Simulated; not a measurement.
Input, command and steps of a relaxation.

```yaml
crystal:
  lattice:
    - [6.5829650179, 0.0, 0.0]
    - [0.0, 6.604608185, 0.0]
    - [0.0, 0.0, 4.2616258898]
  atoms:
    - { symbol: Ca, position: [0.0, 0.0, 0.0] }
    - { symbol: Ca, position: [0.5, 0.5, 0.5] }
    - { symbol: Cl, position: [0.3038293144, 0.3050276533, 0.0] }
    - { symbol: Cl, position: [0.6961706856, 0.6949723467, 0.0] }
    - { symbol: Cl, position: [0.8038293144, 0.1949723467, 0.5] }
    - { symbol: Cl, position: [0.1961706856, 0.8050276533, 0.5] }
basis:
  ecutwfc: 420
kpoints:
  mp_grid: { grid: [4, 4, 6] }
hamiltonian:
  xc: pbe
scf:
  occupations: { method: gaussian, width: 0.02 }
output:
  forces: true
  stress: true
  eigenvalues: true
relax:
  adjacent_minimum: "off"
  f_tol: 0.01
  max_steps: 30
  cell: { stress_tol: 0.1, fix: [volume] }
```

```bash
dft run input.yaml --threads 1 --pin off --max-ram 2560MiB --backend cpu --events-out ev --progress --plain --runs-dir out
```

The calculation used DFT PBE, scalar-relativistic, plane waves, PAW.

The volume is held at 1.06 times that of the relaxed cell.

Of 3 frames 3 are shown, positions in Å and forces in eV/Å; the SCF threshold varies from step to step. Steps run on the plane waves of an earlier cell, with a Pulay correction in the pressure. The basis is chosen afresh for the last frame, the zero of the energies, and at times for earlier ones too; energy and pressure step there, also at an unchanged geometry.

```xyz
6
Lattice="6.5830 0.0000 0.0000 0.0000 6.6046 0.0000 0.0000 0.0000 4.2616" Properties=species:S:1:pos:R:3:forces:R:3 pbc="T T T" step=1 free_energy_over_end_meV_per_atom=0.12 pressure_GPa=-1.63
Ca    0.0000    0.0000    0.0000    0.0000    0.0000    0.0000
Ca    3.2915    3.3023    2.1308    0.0000    0.0000    0.0000
Cl    2.0001    2.0146    0.0000    0.0268    0.0262    0.0000
Cl    4.5829    4.5900    0.0000   -0.0268   -0.0262    0.0000
Cl    5.2916    1.2877    2.1308    0.0268   -0.0262    0.0000
Cl    1.2914    5.3169    2.1308   -0.0268    0.0262    0.0000
6
Lattice="6.5867 0.0000 0.0000 0.0000 6.6017 0.0000 0.0000 0.0000 4.2611" Properties=species:S:1:pos:R:3:forces:R:3 pbc="T T T" step=2 free_energy_over_end_meV_per_atom=0.00 pressure_GPa=-1.59
Ca    0.0000    0.0000    0.0000    0.0000    0.0000    0.0000
Ca    3.2934    3.3009    2.1305    0.0000    0.0000    0.0000
Cl    2.0072    2.0187    0.0000    0.0062    0.0056    0.0000
Cl    4.5795    4.5831    0.0000   -0.0062   -0.0056    0.0000
Cl    5.3006    1.2822    2.1305    0.0062   -0.0056    0.0000
Cl    1.2861    5.3195    2.1305   -0.0062    0.0056    0.0000
6
Lattice="6.5867 0.0000 0.0000 0.0000 6.6017 0.0000 0.0000 0.0000 4.2611" Properties=species:S:1:pos:R:3:forces:R:3 pbc="T T T" step=3 free_energy_over_end_meV_per_atom=0.00 pressure_GPa=-1.59
Ca    0.0000    0.0000    0.0000    0.0000    0.0000    0.0000
Ca    3.2934    3.3009    2.1305    0.0000    0.0000    0.0000
Cl    2.0072    2.0187    0.0000    0.0062    0.0056    0.0000
Cl    4.5795    4.5831    0.0000   -0.0062   -0.0056    0.0000
Cl    5.3006    1.2822    2.1305    0.0062   -0.0056    0.0000
Cl    1.2861    5.3195    2.1305   -0.0062    0.0056    0.0000
```

The run took 42 s on 1 thread of Intel(R) Xeon(R) Platinum 8488C (Sapphire Rapids), on a shared host, peak memory 0.61 GiB.